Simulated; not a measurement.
LaRh3B2

Method: PBE with spin–orbit coupling; two-component spinors; PAW, 420 eV, Γ-centred 6×6×10 mesh, 0.05 eV Gaussian smearing; PAW files: the program's generated set soft_2.

```
La B Rh
1.0
     5.49185    0.00000    0.00000
    -2.74593    4.75608    0.00000
     0.00000    0.00000    3.17234
La B Rh
1 2 3
Direct
  0.00000 0.00000 0.00000
  0.33333 0.66667 0.00000
  0.66667 0.33333 0.00000
  0.50000 0.00000 0.50000
  0.50000 0.50000 0.50000
  0.00000 0.50000 0.50000
```

The chain of runs began from a cell as deposited in COD, expanded in volume.

Cell and atoms are those of this level's equilibrium.

The cell has space group P6/mmm (read at 0.01 Å). In it the stress is 0.02, 0.02, 0.01, 0.00, 0.00, 0.00 GPa and the largest force component 0.000 eV/Å. Each change below starts from this cell, without further relaxation. Stress is in GPa, positive in compression, in the order xx, yy, zz, yz, xz, xy; energies are counted from the cell above and are free energies with the smearing's entropy, which match forces and stress in a metal.

Problem. What happens when atom 1 (La) is moved by 0.20 Å along y?

Solution. The energy changes by 111.4 meV per cell, and the force on it along the shift is -1.150 eV/Å (−F/u = 5.75 eV/Å²). Stress: 0.69, 1.66, 0.89, 0.00, 0.00, 0.00.
```tsv
atom	Fx (eV/Å)	Fy	Fz
La1	0.000	-1.150	0.000
B2	0.000	0.241	0.000
B3	0.000	0.058	0.000
Rh4	0.000	0.047	0.000
Rh5	0.203	0.402	0.000
Rh6	-0.203	0.402	0.000
```
In a harmonic crystal the energy would rise by −½F·u = ½ × 5.75 × 0.20² eV = 115.0 meV, close to the run's value; the rest is anharmonic or numerical.

Problem. What stress follows from an engineering strain of 3 % in xx, atoms carried along?

Solution. -9.58, -2.92, -3.99, 0.00, 0.00, 0.00 GPa; the energy changes by 77.4 meV per cell.
```
atom  Fx (eV/Å)      Fy     Fz
 La1      0.000   0.000  0.000
  B2      0.000   0.027  0.000
  B3      0.000  -0.027  0.000
 Rh4      0.000   0.000  0.000
 Rh5      0.000   0.000  0.000
 Rh6      0.000   0.000  0.000
```
The change of the stress over the strain gives a clamped-atom stiffness of about 320 GPa for this component, a secant value that lies under the elastic constant in tension and over it in compression, by several per cent for each per cent of strain.
In a harmonic crystal the energy would rise by V(½Cε² − σ₀ε), with σ₀ the stress of the unstrained cell, = 74.2 meV, close to the run's value; the rest has the sign of the anharmonic part, which a secant stiffness overstates.

Time and hardware: 3 timed runs behind this (inputs of 6 atoms) took 28 to 87 s of wall time each, on 4 threads of Intel Xeon Platinum 8488C (Sapphire Rapids). Launch command: `dft run input.yaml --threads 4 --pin off --max-ram 7168MiB --backend cpu --events-out ev --progress --plain --runs-dir out`. The hosts were shared, and the program was a development build.
